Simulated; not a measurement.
Starting structure, ZrCl3 put at a hollow Ti-Ti-Ti site (TiC, Fm-3m (No. 225), (1 1 1) face):

```
CELL_PARAMETERS angstrom
6.12768 0.00000 0.00000
-3.06384 5.30673 0.00000
0.00000 0.00000 26.05778
ATOMIC_POSITIONS crystal
C 0.16667 0.33333 0.32620
C 0.16667 0.83333 0.32620
C 0.66667 0.33333 0.32620
C 0.66667 0.83333 0.32620
Ti 0.33333 0.16667 0.37420
Ti 0.33333 0.66667 0.37420
Ti 0.83333 0.16667 0.37420
Ti 0.83333 0.66667 0.37420
C 0.50000 0.50000 0.42220
C 0.50000 0.00000 0.42220
C 0.00000 0.50000 0.42220
C 0.00000 0.00000 0.42220
Ti 0.66667 0.33333 0.46884
Ti 0.66667 0.83333 0.46884
Ti 0.16667 0.33333 0.46884
Ti 0.16667 0.83333 0.46884
C 0.83333 0.66667 0.52122
C 0.83333 0.16667 0.52122
C 0.33333 0.66667 0.52122
C 0.33333 0.16667 0.52122
Ti 0.00000 0.50000 0.56077
Ti 0.00000 0.00000 0.56077
Ti 0.50000 0.50000 0.56077
Ti 0.50000 0.00000 0.56077
Zr 0.16667 0.83333 0.67053
Cl 0.83574 0.44938 0.70137
Cl 0.55062 0.88636 0.70137
Cl 0.11364 0.16426 0.70137
```

Computed with DFT PBE, scalar-relativistic, plane waves, PAW. Settings: cutoff 420 eV, Γ-centred mesh 6×6×1 on the computed 28-atom cell, Gaussian smearing of 0.10 eV; no spin polarisation. The cell repeats along c with a dipole correction in the vacuum.

Atoms 1, 2, 3, 4, 5, 6, 7, 8, 9, 10, 11, 12 (counted from 1) are held. The cell is fixed. Force threshold 0.03 eV/Å.

```csv
step,E − E_final (eV),largest force (eV/Å)
1,1.773,0.967
2,1.485,0.300
3,1.470,0.340
4,1.450,0.130
5,1.441,0.151
6,1.396,0.349
7,1.285,0.341
8,1.079,0.435
9,0.787,0.542
10,0.446,0.552
11,0.152,0.385
12,0.013,0.189
13,0.008,0.145
14,0.009,0.162
15,0.000,0.034
16,0.000,0.006
```

**Question.** What is the final structure?

**Answer.**
```xyz
28
Lattice="6.1277 0.0000 0.0000 -3.0638 5.3067 0.0000 0.0000 0.0000 26.0578" Properties=species:S:1:pos:R:3 pbc="T T T"
C     0.0000    1.7689    8.5000
C    -1.5319    4.4223    8.5000
C     3.0638    1.7689    8.5000
C     1.5319    4.4223    8.5000
Ti    1.5319    0.8845    9.7508
Ti    0.0000    3.5378    9.7508
Ti    4.5958    0.8845    9.7508
Ti    3.0638    3.5378    9.7508
C     1.5319    2.6534   11.0016
C     3.0638    0.0000   11.0016
C    -1.5319    2.6534   11.0016
C     0.0000    0.0000   11.0016
Ti    3.0592    1.7745   12.2303
Ti    1.5294    4.4154   12.2303
Ti    0.0072    1.7701   12.2303
Ti   -1.5319    4.4223   12.2025
C     3.0484    3.5373   13.5650
C     4.5958    0.8845   13.5598
C     0.0081    3.5247   13.5650
C     1.5392    0.8981   13.5650
Ti   -1.5671    2.6766   14.6028
Ti    0.0378    0.0189   14.6028
Ti    1.5319    2.6534   14.7077
Ti    3.0613   -0.0421   14.6028
Zr   -1.5319    4.4223   16.9512
Cl   -2.7716    2.2560   16.7985
Cl    0.9640    4.4318   16.7985
Cl   -2.7882    6.5790   16.7985
```

The end is the local minimum or symmetric point that this start leads to. The slab is only 6.3 Å thick, so the energy isn't converged with thickness.

Spin polarisation was left out, and a magnetic state may lie lower.

Cost: 1 run of about 43 core-minutes, on Arm Neoverse V2 (shared hosts).